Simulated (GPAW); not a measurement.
# NbRh (P4/mmm) in GPAW: single point with PBE

Aim: the single point of NbRh with PBE.

All numbers are computed with GPAW 26.7.0; they aren't measurements. Logs are shortened: lines on timing, memory, paths and dates and some standing lists are left out, and cuts for length are marked. The log counts tension as positive stress, the text compression.

## Step 1: The crystal as given

It takes space group P4/mmm (No. 123, tetragonal). Conventional cell: a = 2.842 Å, b = 2.842 Å, c = 3.809 Å, α = 90.00°, β = 90.00°, γ = 90.00°. Around Rh (site symmetry 4/mmm) lie 8 Nb at 2.77 Å and 4 Rh at 2.84 Å. Around Nb (site symmetry 4/mmm) lie 8 Rh at 2.77 Å and 4 Nb at 2.84 Å.

## Step 2: Single point, PBE

The input, NbRh.cif:

```cif
data_NbRh
_cell_length_a 2.84200000
_cell_length_b 2.84200000
_cell_length_c 3.80900000
_cell_angle_alpha 90.00000000
_cell_angle_beta 90.00000000
_cell_angle_gamma 90.00000000
_space_group_name_H-M_alt 'P1'
_space_group_name_Hall 'P 1'
_space_group_IT_number 1
loop_
_space_group_symop_operation_xyz
'x,y,z'
loop_
_atom_site_label
_atom_site_type_symbol
_atom_site_symmetry_multiplicity
_atom_site_Wyckoff_symbol
_atom_site_fract_x
_atom_site_fract_y
_atom_site_fract_z
_atom_site_occupancy
Rh1 Rh 1 a 0.5000000000 0.5000000000 0.5000000000 1
Nb1 Nb 1 a 0.0000000000 0.0000000000 0.0000000000 1
```

Potentials or basis: GPAW PAW data sets (gpaw-data 1.2.1), pw.

Started as:

```bash
$ OMP_NUM_THREADS=1 gpaw run NbRh.cif -p 'mode=PW(600),xc=PBE,kpts={size:(9,9,7),gamma:True},occupations={name:fermi-dirac,width:0.05},nbands=27,convergence={density:1e-05,energy:1e-05},maxiter=150,txt=gpaw.txt' --properties efs -w gs.gpw
```

The log of the run:

```text
__  _  _
 | _ |_)|_||  |
 |__||  | ||/\| - 26.7.0

Input parameters:
  mode=PW(ecut=600.0),
  convergence={'density': 1e-05, 'energy': 1e-05},
  kpts=MonkhorstPack(size=[9, 9, 7], gamma=True),
  maxiter=150,
  nbands=27,
  occupations=Occupations(name='fermi-dirac', width=0.05),
  xc=XC(name='PBE')

Diagonalizing LCAO Hamiltonian
Converting LCAO to pw mode
   .------.
  /|      |
 * |      |
 | |      |
 | | Rh   |
 | .------.
 |/      /
 Nb-----*

Atoms  # Å, Bohr magnetons
|   | symbol |        x |        y |        z |    initial magnetic moments |
|---|--------|----------|----------|----------|-----------------------------|
| 0 |     Rh | 1.421000 | 1.421000 | 1.904500 | ( 0.0000,  0.0000,  0.0000) |
| 1 |     Nb | 0.000000 | 0.000000 | 0.000000 | ( 0.0000,  0.0000,  0.0000) |

Unit cell  # Å
| periodic |        x |        y |        z |  lengths |    angles |
|----------|----------|----------|----------|----------|-----------|
|      yes | 2.842000 | 0.000000 | 0.000000 | 2.842000 | 90.000000 |
|      yes | 0.000000 | 2.842000 | 0.000000 | 2.842000 | 90.000000 |
|      yes | 0.000000 | 0.000000 | 3.809000 | 3.809000 | 90.000000 |

Number of symmetries: 16
Symmetry operations  # r_c * U_cc + t_c -> r_c
|    | kind |            matrix            |
|----|------|------------------------------|
|  0 |  E   |  1, 0, 0,  0, 1, 0,  0, 0, 1 |
|  1 |  σ   |  1, 0, 0,  0, 1, 0,  0, 0,-1 |
|  2 |  σ   |  1, 0, 0,  0,-1, 0,  0, 0, 1 |
|  3 |  C2  |  1, 0, 0,  0,-1, 0,  0, 0,-1 |
|  4 |  σ   |  0, 1, 0,  1, 0, 0,  0, 0, 1 |
|  5 |  C2  |  0, 1, 0,  1, 0, 0,  0, 0,-1 |
|  6 |  C4  |  0, 1, 0, -1, 0, 0,  0, 0, 1 |
|  7 |  S4  |  0, 1, 0, -1, 0, 0,  0, 0,-1 |
|  8 |  C4  |  0,-1, 0,  1, 0, 0,  0, 0, 1 |
|  9 |  S4  |  0,-1, 0,  1, 0, 0,  0, 0,-1 |
| 10 |  σ   |  0,-1, 0, -1, 0, 0,  0, 0, 1 |
| 11 |  C2  |  0,-1, 0, -1, 0, 0,  0, 0,-1 |
| 12 |  σ   | -1, 0, 0,  0, 1, 0,  0, 0, 1 |
| 13 |  C2  | -1, 0, 0,  0, 1, 0,  0, 0,-1 |
| 14 |  C2  | -1, 0, 0,  0,-1, 0,  0, 0, 1 |
| 15 |  i   | -1, 0, 0,  0,-1, 0,  0, 0,-1 |

BZ-sampling:
  Number of BZ points: 567
  Number of IBZ points: 60

  Monkhorst-Pack size: [9, 9, 7]
  Monkhorst-Pack shift: [0, 0, 0]

K-points  # in reciprocal-cell coordinates
|     |                                coordinates |     weight |
|-----|--------------------------------------------|------------|
|   0 | (  0.00000000,   0.00000000,   0.00000000) | 0.00176367 |
|   1 | (  0.00000000,   0.00000000,   0.14285714) | 0.00352734 |
|   2 | (  0.00000000,   0.00000000,   0.28571429) | 0.00352734 |
|   3 | (  0.00000000,   0.00000000,   0.42857143) | 0.00352734 |
|   4 | (  0.11111111,   0.00000000,   0.00000000) | 0.00705467 |
|   5 | (  0.11111111,   0.00000000,   0.14285714) | 0.01410935 |
|   6 | (  0.11111111,   0.00000000,   0.28571429) | 0.01410935 |
|   7 | (  0.11111111,   0.00000000,   0.42857143) | 0.01410935 |
|   8 | (  0.11111111,   0.11111111,   0.00000000) | 0.00705467 |
|   9 | (  0.11111111,   0.11111111,   0.14285714) | 0.01410935 |
| ... |                                            |            |
|  59 | (  0.44444444,   0.44444444,   0.42857143) | 0.01410935 |

Plane wave coefficients: 1044
Cutoff: 600.0 eV

Spin-components: 1 (collinear spins)
Bands:           27
Projectors:      12
Spin-degeneracy: 2
Datatype:        complex128

Density:
  Valence electrons: 28.0
  Components: 1
  Grid points: [18 18 24]
  Charge: 0.0  # |e|

Potential:
  Grid points: [18 18 24]

species:
  Rh:
    name:    Rhodium
    Z:       45.0
    valence: 15
    core:    30
    charge:  0.0  # [|e|]
    compensation charges:
      type: gauss
      rc: 0.38  # [Å]
      lmax: 2
    cutoffs:
      filter: 2.48  # [Å]
      core: 2.35  # [Å]
    projectors
    | kind |    occ | energy [eV] | rcut [Å] |
    |------|--------|-------------|----------|
    |   5s |  1.000 |      -4.297 |    1.270 |
    |   4p |  6.000 |     -50.429 |    1.381 |
    |   5p |  0.000 |      -0.852 |    1.381 |
    |   4d |  8.000 |      -5.942 |    1.244 |
    |    s |        |      22.915 |    1.270 |
    |    d |        |      21.270 |    1.244 |

    Using partial waves for Rh as LCAO basis

  Nb:
    name:    Niobium
    Z:       41.0
    valence: 13
    core:    28
    charge:  0.0  # [|e|]
    compensation charges:
      type: gauss
      rc: 0.40  # [Å]
      lmax: 2
    cutoffs:
      filter: 2.35  # [Å]
      core: 1.51  # [Å]
    projectors
    | kind |    occ | energy [eV] | rcut [Å] |
    |------|--------|-------------|----------|
    |   4s |  2.000 |     -58.361 |    1.323 |
    |   5s |  1.000 |      -3.980 |    1.323 |
    |   4p |  6.000 |     -34.526 |    1.323 |
    |   5p |  0.000 |      -1.111 |    1.323 |
    |   4d |  4.000 |      -3.041 |    1.244 |
    |    d |        |      24.171 |    1.244 |

    Using partial waves for Nb as LCAO basis

Reference energy: -234040.794789  # eV

eigensolver:
  PPCG
  Converge bands: occupied
  niter=2

density mixing:
  MSR1-Mixer
  Pratt-step length: 0.05
  Maximum mixing coefficient: 0.75
  Old densities: 10
  SVD Regularization: 0.005
  Good broyden scale: 1.0
  Trust region scale: 1.0
  Backstep threshold: 4.0
  History deletion threshold: 6.0
  Fourier metric: weight=20.0, sigma=0.015

occupation numbers:
  Fermi-Dirac:
    width: 0.0500  # eV

poisson solver:
  ecut: 4800.0  # eV

xc functional:
  name: PBE with 2 nearest neighbor stencil

convergence criteria:
- Maximum integral of absolute [dens]ity change: 1e-05 electrons / valence electron
- Maximum [total energy] change in last 3 cyles: 1e-05 eV / valence electron
- Maximum integral of absolute [eigenst]ate change: 4e-08 eV^2 / valence electron
maximum number of iterations: 150

SCF iterations
|iter     | |      energy | eigst |  dens |
|---------|-|-------------|-------|-------|
|iter:   1| |  -19.789848 | +0.19 |       |
|iter:   2| |  -19.551803 | -2.45 | -1.05 |
|iter:   3| |  -18.537164 | -1.55 | -1.09 |
|iter:   4| |  -18.716177 | -2.36 | -1.71 |
|iter:   5| |  -18.503593 | -2.78 | -1.49 |
|iter:   6| |  -18.503300 | -3.52 | -2.19 |
|iter:   7| |  -18.503384 | -4.87 | -2.94 |
|iter:   8| |  -18.503400c| -6.16 | -3.66 |
|iter:   9| |  -18.503404c| -6.73 | -4.00 |
|iter:  10| |  -18.503405c| -7.63c| -4.78 |
|iter:  11| |  -18.503405c| -8.28c| -5.33c|

Converged in 11 steps
Energy contributions relative to reference atoms: (reference = -234040.794789)

Energy contributions:
  Kinetic:          -1.850041
  Coulomb:          -5.129359
  Zero:             -0.086604
  External:          0.000000
  Xc:              -11.431218
  Entropy:          -0.012365
  Spinorbit:         0.000000
  ----------------------------
  Free energy:     -18.509587
  Extrapolated:    -18.503405

dipole moment: (-10.403365, -10.403365, -13.943145)  # |e|*Ang

Fermi level: 12.181
Eigenvalues  # (at kpt = [0.000, 0.000, 0.000])
| band index |      eig [eV] | occ [0-2] |
|------------|---------------|-----------|
|          0 |       -42.687 |     2.000 |
|        ... |               |           |
|          6 |       -18.272 |     2.000 |
|          7 |         5.133 |     2.000 |
|          8 |         6.710 |     2.000 |
|          9 |         7.199 |     2.000 |
|         10 |         9.940 |     2.000 |
|         11 |         9.940 |     2.000 |
[... 8 lines left out ...]
|         20 |        24.379 |     0.000 |
|         21 |        26.276 |     0.000 |
|        ... |               |           |
|         26 |        33.715 |     0.000 |

No gap
No difference between direct/indirect transitions

Forces  # eV/Ang
|        x |        y |       z |
|----------|----------|---------|
| -0.00000 | -0.00000 | 0.00000 |  # Rh   0
|  0.00000 |  0.00000 | 0.00000 |  # Nb   1

Stress tensor  # eV/Ang^3
|         x |         y |         z |
|-----------|-----------|-----------|
| -0.038023 |  0.000000 |  0.000000 |
|  0.000000 | -0.038023 |  0.000000 |
|  0.000000 |  0.000000 | -0.060975 |

# Writing to gs.gpw (mode='')
```

Wall time 31 s (1 thread of Arm Neoverse V2, shared host); peak memory 0.18 GiB.

What came out:

```yaml
Free_energy: -18.5096 eV
Pressure: 7.3 GPa
Band_gap_on_the_k_mesh: none (metal or under the smearing width)
```

Levels at points of the mesh, in eV from the Fermi level:
| k point | band 11 | band 12 | band 13 | band 14 | band 15 | band 16 | band 17 | band 18 |
| --- | --- | --- | --- | --- | --- | --- | --- | --- |
| (0.00, 0.00, 0.00) | -2.24 | -2.24 | -0.93 | -0.69 | 1.20 | 4.16 | 4.16 | 4.39 |
